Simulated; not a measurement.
**ZrO2 — electrostatic potentials at the O nuclei**

Cell: a Materials Project structure (computed, not necessarily an observed phase).

```cif
data_ZrO2
_symmetry_space_group_name_H-M 'Pbca'
_symmetry_Int_Tables_number 61
_cell_length_a 5.2188
_cell_length_b 5.3104
_cell_length_c 10.2164
_cell_angle_alpha 90.000
_cell_angle_beta 90.000
_cell_angle_gamma 90.000
loop_
_atom_site_label
_atom_site_type_symbol
_atom_site_symmetry_multiplicity
_atom_site_Wyckoff_symbol
_atom_site_fract_x
_atom_site_fract_y
_atom_site_fract_z
Zr Zr 8 c 0.5409 0.8412 0.1382
O9 O 8 c 0.8346 0.6699 0.0338
O11 O 8 c 0.2489 0.0871 0.2246
```

One atom of each set is listed.

Level of theory: DFT, PBE, plane waves and PAW, scalar-relativistic, 420 eV cutoff, Γ-centred 5×5×3 k-points, Fermi–Dirac smearing 0.02 eV.

The potential at a nucleus is that of all electrons and the other nuclei. A higher potential binds the core electrons more strongly, so differences between sites of one element are the initial-state part of core-level shifts.

Q: Rank the O sites by the potential at the nucleus, lowest first, and give each against the lowest.
A. O11: 4 Zr at 2.19–2.23 Å
B. O9: 3 Zr at 2.06–2.15 Å

A: B (0.00 V), A (0.49 V).

A run of the calculation behind this (24 atoms in its input) needed 21 s (wall time) on one thread of AMD EPYC 9R45 (Zen 5). The command was `dft run input.yaml --threads 1 --pin off --max-ram 2560MiB --backend cpu --events-out ev --progress --plain --runs-dir out`. The host was shared with other jobs. The program was a development build.
